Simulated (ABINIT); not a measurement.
Runs of ABINIT 10.8.3 (patched build) on TiSi. It takes space group Amm2 (No. 38, orthorhombic). The conventional cell has a = 3.799 Å, b = 3.613 Å, c = 4.279 Å, α = 90.00°, β = 90.00°, γ = 90.00°. Ti (site symmetry mm2) has 8 Si at 2.62 to 2.90 Å and 4 Ti at 2.80 Å as nearest neighbours. Si (site symmetry mm2) is surrounded by 8 Ti at 2.62 to 2.90 Å and 4 Si at 2.80 Å. The cell comes from a database or a generator and needn't be the stable form of this composition.

```csv
task,level,potentials or basis,cell,k mesh,cutoff (eV),bands in the sums,broadening (eV),scissor shift (eV),tensor components,gap on the mesh (eV),pressure (GPa),largest force (eV/Å)
single point,LDA,PseudoDojo NC SR LDA v0.4.1 standard,as given,5 × 8 × 8,952,-,-,-,-,none,-,0.03
single point,PBEsol,PseudoDojo NC SR PBEsol v0.4.1 standard,cell relaxed,5 × 8 × 8,1143,-,-,-,-,none,0.0,-
single point,PBEsol,PseudoDojo NC SR PBEsol v0.4 stringent,as given,5 × 8 × 8,1034,-,-,-,-,none,-4.5,0.04
single point,PBEsol,PseudoDojo NC SR PBEsol v0.4.1 standard,as given,5 × 8 × 8,1034,-,-,-,-,none,-4.5,0.04
optical spectrum,PBEsol,PseudoDojo NC SR PBEsol v0.4 stringent,as given,8 × 12 × 12,1034,20,0.15,0,11 × 22 × 33,none,(a),0.04
```

Alike in all rows: no spin polarisation; smearing fermi-dirac 0.05 eV.

Problem. Estimate the missing entries.

Solution. (a) -4.6.

Caveats: the intraband (Drude) term is left out (some runs); spectra need much finer meshes, so this one isn't converged (some runs); independent-particle spectra lack excitons (some runs).

A gap of «none» marks a metal or a gap under the smearing width.

Timing: 5 timed runs behind this (inputs of 2 atoms) took 7.4 s to 4.6 min of wall time each (median 32 s), on 1 to 4 threads or MPI ranks of various AMD EPYC, Arm Neoverse and Intel Xeon processors. Among them: PBEsol single point (3 runs), 7.4 to 45 s each on 1 to 4 threads or MPI ranks; LDA single point, 32 s on one thread. This isn't a like-for-like benchmark. The hosts were shared with other jobs, which can slow a run.
